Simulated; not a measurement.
**Nb3Si: pressure against volume**

One table from this session's results is given with a row withheld; the runs are named, their logs left out.

Program: an electronic-structure code. Level of theory: DFT LDA, scalar-relativistic. These are calculated values, not measurements.

## The system as given

Symmetry: Pm-3m, No. 221, cubic system. The conventional cell has a = 4.220 Å, b = 4.220 Å, c = 4.220 Å, α = 90.00°, β = 90.00°, γ = 90.00°. Around Nb (site symmetry 4/mmm) lie 8 Nb at 2.98 Å and 4 Si at 2.98 Å. Around Si (site symmetry m-3m) lie 12 Nb at 2.98 Å.

Structure file:

```
Nb Si
1.0
     4.22000    0.00000    0.00000
     0.00000    4.22000    0.00000
     0.00000    0.00000    4.22000
Nb Si
3 1
Direct
  0.00000 0.50000 0.50000
  0.50000 0.00000 0.50000
  0.50000 0.50000 0.00000
  0.00000 0.00000 0.00000
```

Atoms are numbered in the order of the input: Nb1, Nb2, Nb3, Si4.

The first run:

input.yaml

```yaml
crystal:
  lattice:
    - [4.1338533788, 0.0, 0.0]
    - [0.0, 4.1338533788, 0.0]
    - [0.0, 0.0, 4.1338533788]
  atoms:
    - { symbol: Nb, position: [0.0, 0.5, 0.5] }
    - { symbol: Nb, position: [0.5, 0.0, 0.5] }
    - { symbol: Nb, position: [0.5, 0.5, 0.0] }
    - { symbol: Si, position: [0.0, 0.0, 0.0] }
kpoints:
  mp_grid: { grid: [8, 8, 8] }
  band_path:
    path:
      - [0.0, 0.0, 0.0]
      - [0.0, 0.5, 0.0]
      - [0.5, 0.5, 0.0]
      - [0.0, 0.0, 0.0]
      - [0.5, 0.5, 0.5]
      - [0.0, 0.5, 0.0]
      - [0.5, 0.5, 0.5]
      - [0.5, 0.5, 0.0]
    npoints: 5
scf:
  occupations: { method: fermi_dirac, width: 0.05 }
hamiltonian:
  xc: lda
  pseudopotentials: { kind: all_electron, lapw: { basis_error: 0.001 } }
output:
  forces: true
  stress: true
  eigenvalues: true
```

On the command line:

```console
$ dft run input.yaml --threads 1 --pin off --max-ram 4096MiB --backend cpu --events-out ev --progress --plain --runs-dir out
```

Steps of the session up to this table: Volume × 0.94, LAPW; Volume × 0.94, PAW; Volume × 0.94, crystal datasets; Volume × 0.98, LAPW; Volume × 0.98, PAW; Volume × 0.98, crystal datasets; Volume × 1.01, LAPW; Volume × 1.01, PAW; Volume × 1.01, crystal datasets; Volume × 1.04, LAPW; Volume × 1.04, PAW; Volume × 1.04, crystal datasets.

One of the session's tables, all rows but one given; the rest of the session is left out.

It belongs to the step «The equation of state». 

```
          method  volume (Å³/atom)  pressure (GPa)
            LAPW            17.661          -15.82
            LAPW            18.412          -20.80
            LAPW            18.976          -23.82
            LAPW            19.539               ?
             PAW            17.661          -15.81
             PAW            18.412          -20.80
             PAW            18.976          -23.82
             PAW            19.539          -26.32
crystal datasets            17.661          -15.81
crystal datasets            18.412          -20.80
crystal datasets            18.976          -23.82
crystal datasets            19.539          -26.32
```

Q: Estimate the row for LAPW, 19.539 from the others.

**Answer.** pressure (GPa): -26.33. In the column «pressure (GPa)» it is the lowest.

Limits of these values: Warnings in the runs' records: gradients without spin orbit, crystal datasets made.

Timing: 12 timed runs behind this (inputs of 4 atoms) took 5.1 to 60 s of wall time each (median 14 s), on one thread of Arm Neoverse V1. The hosts were shared with other jobs. The program was a development build.
